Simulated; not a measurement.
# Ga2S3: further runs on the relaxed cell

The task here is to estimate one member of a computed series from the others.

Method: DFT PBE, scalar-relativistic, plane waves, PAW.

1 further run of the same task is left out (set aside as unsound or not needed).

### Starting point

The structure is monoclinic, space group Cc (No. 9). The conventional cell has a = 11.437 Å, b = 6.549 Å, c = 7.126 Å, α = 90.00°, β = 121.10°, γ = 90.00°. Ga (site symmetry 1) is surrounded by 4 S at 2.22 to 2.36 Å. Around Ga (site symmetry 1) lie 4 S at 2.23 to 2.36 Å. S (site symmetry 1) is surrounded by 2 Ga at 2.22 to 2.23 Å. S (site symmetry 1) is surrounded by 3 Ga at 2.34 to 2.35 Å. Around S (site symmetry 1) lie 3 Ga at 2.34 to 2.36 Å.

Structure file:

```xyz
10
Lattice="5.7184 -3.2747 0.0286 5.7184 3.2747 0.0286 -3.7109 0.0000 6.0834" Properties=species:S:1:pos:R:3 pbc="T T T"
Ga    5.7198   -0.6403    0.8016
Ga    3.8643    0.6403    3.8433
Ga    1.8632   -0.4244    0.7201
Ga    0.0078    0.4244    3.7618
S     2.0843   -2.6741    5.9869
S     3.9397    2.6741    2.9452
S     2.0086   -0.5635    3.0606
S     0.1532    0.5635    6.1023
S     7.6184    0.5821    0.1006
S     5.7630   -0.5821    3.1423
```

This cell was relaxed beforehand with the same method: volume 22.85 Å³/atom, gap on the mesh 1.68 eV.

Set-up of the first run:

input.yaml

```yaml
crystal:
  lattice:
    - [5.7183826353, -3.2747478634, 0.0285630329]
    - [5.7183826353, 3.2747478634, 0.0285630329]
    - [-3.7109156729, 0.0, 6.0833596729]
  atoms:
    - { symbol: Ga, position: [0.6389868052, 0.4434702012, 0.1266873619] }
    - { symbol: Ga, position: [0.4434702012, 0.6389868052, 0.6266873619] }
    - { symbol: Ga, position: [0.2655150883, 0.1359072568, 0.1164869172] }
    - { symbol: Ga, position: [0.1359072568, 0.2655150883, 0.6164869172] }
    - { symbol: S, position: [0.9083428544, 0.0917528558, 0.9794522505] }
    - { symbol: S, position: [0.0917528558, 0.9083428544, 0.4794522505] }
    - { symbol: S, position: [0.4238811081, 0.251805924, 0.4999364387] }
    - { symbol: S, position: [0.251805924, 0.4238811081, 0.9999364387] }
    - { symbol: S, position: [0.5805832726, 0.7583346334, 0.0102470317] }
    - { symbol: S, position: [0.7583346334, 0.5805832726, 0.5102470317] }
basis:
  ecutwfc: 420
kpoints:
  mp_grid: { grid: [6, 6, 6] }
hamiltonian:
  xc: pbesol
scf:
  occupations: { method: gaussian, width: 0.02 }
output:
  forces: true
  stress: true
  eigenvalues: true
relax:
  adjacent_minimum: "off"
  f_tol: 0.005
  max_steps: 50
  cell: { stress_tol: 0.05 }
```

The run is started by

```bash
> dft run input.yaml --threads 8 --pin off --max-ram 22528MiB --backend cpu --events-out ev --progress --plain --runs-dir out
```

Among the steps run: Relaxing with PBEsol; Relaxing with PBE+D3(BJ); The cell under LDA; Relaxing with r2SCAN.

One of the session's tables, all rows but one given; the rest of the session is left out.

It belongs to the step «Relaxed cells side by side». 

```
functional  a (Å)  b (Å)  c (Å)  volume (Å³/atom)  gap on the mesh (eV)
       PBE  6.590  6.590  7.126             22.85                  1.68
    PBEsol      ?      ?      ?                 ?                     ?
PBE+D3(BJ)  6.403  6.403  7.030             21.36                  1.78
       LDA  6.306  6.306  6.935             20.44                  1.77
    r2SCAN  6.488  6.488  7.060             21.97                  2.33
```

Q: Estimate the row for PBEsol from the others.

The run gave: a (Å): 6.415; b (Å): 6.415; c (Å): 7.004; volume (Å³/atom): 21.34; gap on the mesh (eV): 1.76. In the column «a (Å)» it lies between PBE+D3(BJ) (6.403) and r2SCAN (6.488).

Wall time of the runs with 10 atoms in the input, where recorded: LDA cell relaxation, 1.7 min; PBE+D3(BJ) cell relaxation, 1.7 min; PBEsol cell relaxation, 1.8 min; PBE cell relaxation, 2.2 min; r2SCAN cell relaxation, 2.9 min. They ran on 8 threads of Intel Xeon at 2.7 GHz. Each time covers all that its run computed. The hosts were shared, so the times are rough. The program was a development build.
